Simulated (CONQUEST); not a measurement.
Runs of CONQUEST 1.3 on HgSe. It takes space group F-43m (No. 216, cubic). Conventional cell: a = 6.078 Å, b = 6.078 Å, c = 6.078 Å, α = 90.00°, β = 90.00°, γ = 90.00°. Hg (site symmetry -43m) is surrounded by 4 Se at 2.63 Å. Around Se (site symmetry -43m) lie 4 Hg at 2.63 Å. 

```tsv
task	level	potentials or basis	spin	cell	k mesh	smearing	gap on the mesh (eV)	pressure (GPa)	moment (μB)	V0 of scaled cells (Å³/atom)	B0 (GPa)
density of states	SOGGA	PseudoDojo NC PBEsol, SZP, grid cutoff 80 Ha	off	as given	5 × 5 × 4	fermi-dirac 0.05 eV	none	-	-	-	-
equation of state	PBEsol	PseudoDojo NC PBEsol, DZP, grid of 48 × 48 × 60 points	off	as given	6 × 6 × 5	fermi-dirac 0.05 eV	-	-	-	29.33	(b)
equation of state	LDA	PseudoDojo NC LDA, DZP, grid of 48 × 48 × 60 points	off	as given	6 × 6 × 5	fermi-dirac 0.05 eV	-	-	-	28.42	(a)
single point	AM05	PseudoDojo NC PBEsol, DZ, grid cutoff 120 Ha	collinear, zero start	as given	5 × 5 × 3	methfessel-paxton of order 1 0.1 eV	none	5.2	0.00	-	-
band structure	AM05	PseudoDojo NC PBEsol, DZ, grid cutoff 120 Ha	collinear, zero start	as given	5 × 5 × 3	methfessel-paxton of order 1 0.1 eV	-	-	0.00	-	-
single point	LDA	PseudoDojo NC LDA, SZ, grid cutoff 100 Ha	off	edges of the box strained at random at fixed volume	5 × 5 × 3	fermi-dirac 0.1 eV	none	10.0	-	-	-
```

Question: Fill in the values left out.

Answer: (a) 57; (b) 51.

Caveats: the basis of atomic orbitals isn't converged, which shifts pressures, moduli and gaps; the atomic basis is small (some runs); the potentials were made for another functional, which shifts forces and pressure (some runs); the DZP basis gives volumes some 2 % larger than converged bases do, and moduli off by several per cent (some runs); the box holds several primitive cells, so bands are folded and the points are those of the box's own zone (some runs); spin-orbit coupling is left out, which moves the levels of the heavy elements (some runs).

A k mesh can miss the band edges, and the runs leave out spin-orbit coupling on Hg, Se.

A gap of «none» marks a metal or a gap under the smearing width.

Runs at the PBE level aren't shown here.

Cost: 6 timed runs behind this took 12 s to 4.2 min of wall time each (median 34 s), on one thread of various Intel Xeon processors. For example: AM05 band structure, 12 s; LDA single point, 17 s; AM05 single point, 50 s; PBEsol equation of state, 4 min; LDA equation of state, 4.2 min. This isn't a like-for-like benchmark. The hosts were shared with other jobs, which can slow a run.
